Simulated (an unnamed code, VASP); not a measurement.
**One calculation of MgCd, two programs**

Contents of INCAR:

```
  PREC = Accurate
  ENCUT = 520
  EDIFF = 1E-7
  ISMEAR = 0
  SIGMA = 0.1
  LREAL = F
  LASPH = T
  NELM = 100
  ALGO = Normal
  ISIF = 2
  LWAVE = F
  LCHARG = F
  GGA = PE
  NBANDS = 22
```

Contents of KPOINTS:

```
Automatic mesh
0
Gamma
  4 6 4
```

POSCAR

```
MgCd
1.0
    5.0051000000      0.0000000000      0.0000000000
    0.0000000000      3.2271000000      0.0000000000
    0.0000000000      0.0000000000      5.2770000000
Mg Cd
2 2
Direct
    0.2500000000      0.5000000000      0.6820000000
    0.7500000000      0.5000000000      0.3180000000
    0.2500000000      0.0000000000      0.1770000000
    0.7500000000      0.0000000000      0.8230000000
```

Input for the unnamed code:

```yaml
crystal:
  lattice:
    - [5.0051, 0.0, 0.0]
    - [0.0, 3.2271, 0.0]
    - [0.0, 0.0, 5.277]
  atoms:
    - { symbol: Mg, position: [0.25, 0.5, 0.682] }
    - { symbol: Mg, position: [0.75, 0.5, 0.318] }
    - { symbol: Cd, position: [0.25, 0.0, 0.177] }
    - { symbol: Cd, position: [0.75, 0.0, 0.823] }
basis:
  ecutwfc: 420
kpoints:
  mp_grid: { grid: [4, 6, 4] }
hamiltonian:
  xc: pbe
scf:
  occupations: { method: gaussian, width: 0.1 }
output:
  forces: true
  stress: true
  eigenvalues: true
```

Alike in both runs: task single point; functional PBE; k mesh 4 × 6 × 4; occupations gaussian, width 0.1 eV; no spin polarisation.

|  | VASP | unnamed code |
| --- | --- | --- |
| version | VASP 6.6.1 | unnamed code |
| potentials or method | VASP PAW PBE potentials, release 64 (Mg, Cd) | scalar-relativistic, plane waves, PAW |
| plane-wave cutoff (eV) | 520 | 420 |
| valence electrons in the cell | 28 | 60 |

```tsv
	VASP	unnamed code	unnamed code less VASP
gap on the k mesh at the Fermi level (eV)	none	none	-
pressure (GPa)	0.7	0.7	+0.02
largest component of the traceless stress (GPa)	0.42	0.42	+0.002
rms of the force components (eV/Å)	0.035	0.031	-0.0034
```

Atom by atom the forces differ by 0.003 eV/Å (rms over components). A gap of «none» marks a metal or a gap that the smearing closes. The two sets of potentials don't hold the same shells in valence.

How long it took:

- unnamed code: 11 s of wall time on 1 thread (processor not recorded), started by `dft run input.yaml --threads 1 --pin off --max-ram 1331MiB --backend cpu --events-out ev --progress --plain --runs-dir out`.

Each run was timed once on a host shared with other jobs, which can slow it. A run may also have computed things that aren't shown. The unnamed code was a development build. These times show the scale of the cost.
